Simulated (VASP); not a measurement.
A run of VASP 6.6.1 is set up as follows.

The input INCAR:

```
SYSTEM = YB6
  PREC = Accurate
  ENCUT = 520
  EDIFF = 1E-6
  ISMEAR = 0
  SIGMA = 0.1
  LREAL = .False.
  LASPH = .True.
  NELM = 60
  ALGO = Fast
  ISIF = 2
  LWAVE = .False.
  LCHARG = .False.
  GGA = PE
  NBANDS = 24
```

File KPOINTS:

```
Automatic mesh
0
Gamma
  12 12 12
  0 0 0
```

Contents of POSCAR:

```
YB6
1.0
    4.1130000000      0.0000000000      0.0000000000
    0.0000000000      4.1130000000      0.0000000000
    0.0000000000      0.0000000000      4.1130000000
Y B
1 6
Direct
    0.0000000000      0.0000000000      0.0000000000
    0.1990442347      0.5000000000      0.5000000000
    0.5000000000      0.1990442347      0.5000000000
    0.8009557653      0.5000000000      0.5000000000
    0.5000000000      0.8009557653      0.5000000000
    0.5000000000      0.5000000000      0.1990442347
    0.5000000000      0.5000000000      0.8009557653
```

Potentials or basis: VASP PAW PBE potentials, release 64 (Y_sv, B).

The run is started by

```bash
$ cat potpaw_PBE.64/Y_sv/POTCAR potpaw_PBE.64/B/POTCAR > POTCAR
$ mpirun -np 1 vasp_std > vasp.out
```

Q: Predict the largest force.

A: 0.016 eV/Å.

Q: What does it give for the pressure?

A: -1.8 GPa.

Q: Predict the band gap on the k mesh.

A: None (metal or under the smearing width).

Forces in eV/Å, atoms in the order of the input:
```
Y    0.000  0.000  0.000
B   -0.016  0.000  0.000
B    0.000 -0.016  0.000
B    0.016  0.000  0.000
B    0.000  0.016  0.000
B    0.000  0.000 -0.016
B    0.000  0.000  0.016
```

The PBE single point behind this (7 atoms in its input) needed 1.7 min (wall time) on one MPI rank of AMD EPYC 9R45 (Zen 5). The host was shared, so the time is rough.
